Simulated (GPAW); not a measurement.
Here is a GPAW 26.7.0 calculation.

run.py

```python
from ase import Atoms
from ase.dft.bandgap import bandgap
from ase.io import write
from ase.units import Bohr, GPa
from gpaw import GPAW, PW
from gpaw.elf import elf_from_dft_calculation

atoms = Atoms(['Ce', 'Ce', 'Te', 'Te', 'Te', 'Te'],
              cell=[[4.52, 0.0, 0.0],
                    [0.0, 4.52, 0.0],
                    [0.0, 0.0, 9.12]],
              scaled_positions=[[0.0, 0.5, 0.74],
                                [0.5, 0.0, 0.26],
                                [0.0, 0.5, 0.375],
                                [0.5, 0.0, 0.625],
                                [0.5, 0.5, 0.0],
                                [0.0, 0.0, 0.0]],
              pbc=True)
atoms.set_initial_magnetic_moments([1.0, 1.0, 0.0, 0.0, 0.0, 0.0])

calc = GPAW(mode=PW(800),
            xc='PBE',
            kpts={'size': (6, 6, 3), 'gamma': True},
            occupations={'name': 'methfessel-paxton', 'order': 0, 'width': 0.011},
            nbands=48,
            convergence={'density': 1e-05, 'energy': 1e-05},
            maxiter=150,
            txt='gpaw.txt')
atoms.calc = calc
energy = atoms.get_potential_energy()
forces = atoms.get_forces()
stress = atoms.get_stress()
calc.write('gs.gpw')
write('result.traj', atoms)
print(f'Energy: {energy:.6f} eV')
print('Forces (eV/A):')
print(forces.round(4))
print('Stress (GPa):', (stress / GPa).round(3))
print('Moments:', calc.get_magnetic_moments().round(3))
print('Fermi level:', round(calc.get_fermi_level(), 4), 'eV')
print(f'Gap: {bandgap(calc)[0]:.4f} eV, direct: {bandgap(calc, direct=True)[0]:.4f} eV')

# fields on the real-space grid
write('density.cube', atoms, data=calc.get_pseudo_density() * Bohr**3)
write('potential.cube', atoms, data=calc.get_electrostatic_potential())
write('spin.cube', atoms, data=(calc.get_pseudo_density(spin=0) - calc.get_pseudo_density(spin=1)) * Bohr**3)
write('elf.cube', atoms, data=elf_from_dft_calculation(calc).data)
```

Potentials or basis: GPAW PAW data sets (gpaw-data 1.2.1), pw.

The run is started by

```bash
$ OMP_NUM_THREADS=1 python run.py
```

Task: What does it give for the net moment?

Result: 1.58 μB per cell.

Task: What does it give for the band gap on the k mesh?

Result: None (metal or under the smearing width).

Forces in eV/Å, atoms in the order of the input:
```
Ce   0.000  0.000 -0.455
Ce   0.000  0.000  0.455
Te   0.000  0.000 -0.322
Te   0.000  0.000  0.322
Te   0.000  0.000  0.000
Te   0.000  0.000  0.000
```

Caveat: one-centre terms of the f shell are cut off; the magnetic or orbital state may not be the lowest; spin-orbit coupling is left out, which moves the levels of the heavy elements; without U or exact exchange the f levels are misplaced, which can close gaps and shift moments and volumes. The state reached can hang on the start; a lower one may exist.

Time and hardware: the PBE single point behind this (6 atoms in its input) took 12 min of wall time on one thread of Arm Neoverse V1. The host was shared, so the time is rough.
